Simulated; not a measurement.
# ZrO₂ (Pnma): the band gap by level of theory

All numbers come from an electronic-structure code. Calculated for a static, non-magnetic cell.

Structure: ZrO₂ (Pnma) from a database of computed structures, at its r2SCAN minimum. Space group Pnma (No. 62), orthorhombic; a = 5.822 Å, b = 5.383 Å, c = 4.983 Å in the conventional setting, 13.01 Å³ an atom. Zr is surrounded by 6 O at 2.09–2.12 Å; O is surrounded by 3 Zr at 2.09–2.12 Å.

```yaml
crystal:
  lattice:
    - [5.82167, 0.00000, 0.00000]
    - [0.00000, 5.38324, 0.00000]
    - [0.00000, 0.00000, 4.98304]
  atoms:
    - { symbol: Zr, position: [0.85609, 0.25000, 0.41758] }
    - { symbol: Zr, position: [0.64391, 0.75000, 0.91758] }
    - { symbol: Zr, position: [0.35609, 0.25000, 0.08242] }
    - { symbol: Zr, position: [0.14391, 0.75000, 0.58242] }
    - { symbol: O, position: [0.61673, 0.01328, 0.22326] }
    - { symbol: O, position: [0.88327, 0.98672, 0.72326] }
    - { symbol: O, position: [0.61673, 0.48672, 0.22326] }
    - { symbol: O, position: [0.88327, 0.51328, 0.72326] }
    - { symbol: O, position: [0.11673, 0.01328, 0.27674] }
    - { symbol: O, position: [0.38327, 0.98672, 0.77674] }
    - { symbol: O, position: [0.11673, 0.48672, 0.27674] }
    - { symbol: O, position: [0.38327, 0.51328, 0.77674] }
```

Relaxed lattice by functional, symmetry kept:

| functional | k mesh | a (Å) | b (Å) | c (Å) | volume (Å³/atom) |
| --- | --- | --- | --- | --- | --- |
| PBE | 4×4×6 | 5.872 | 5.406 | 5.037 | 13.32 |
| r2SCAN | 4×4×6 | 5.822 | 5.383 | 4.983 | 13.01 |
| PBEsol | 4×4×6 | 5.795 | 5.359 | 4.965 | 12.85 |

On this one geometry the levels give:
```
  level  k mesh  gap (eV)      kind                    edges  least direct gap (eV)
PBE+SOC   4×6×6      3.59  indirect  Γ–Z (0.45) → Γ–Z (0.69)                   3.61
 r2SCAN   4×6×6      4.08  indirect  Γ–Z (0.45) → Γ–Z (0.69)                   4.10
  HSE06   4×4×4      5.18  indirect  Γ–Z (0.45) → Γ–Z (0.69)                   5.20
   PBE0   4×4×4      5.94  indirect  Γ–Z (0.45) → Γ–Z (0.69)                   5.96
```
Wave cutoffs: 420 eV, 500 eV (r2SCAN).
Points off the special ones are mesh points or PBE's searched band edges, reused at the other levels. PBE's own run along the path (3.59 eV) came before the search for the edges and missed one, so it isn't listed.

The HSE06 gap is indirect, 5.18 eV (Γ–Z (0.45 of the way from Γ) to Γ–Z (0.69 of the way from Γ)), below the direct gap of 5.20 eV at Γ–Z (0.60 of the way from Γ). Least and direct gap differ so little that the kind isn't settled.

Direct and least gap lie within 0.04 eV at some levels, so the kind of gap isn't settled.

Only the levels marked +SOC include spin-orbit coupling.

The meshes of the hybrids are coarse, so their gaps aren't converged to the digits shown.

Run times: 8 timed runs behind this (inputs of 12 atoms) needed 8.7 s to 1.9 min of wall time each (median 22 s), on one NVIDIA H100 GPU, with 2 threads of AMD EPYC 7R13 (Zen 3). Among them: r2SCAN single point, 8.7 s; PBE band structure, 11 s; PBEsol relaxation, 21 s; PBE relaxation, 25 s; PBE0 single point, 98 s; HSE06 single point, 1.9 min. This isn't a like-for-like benchmark. The hosts were shared with other jobs. The program was a development build.
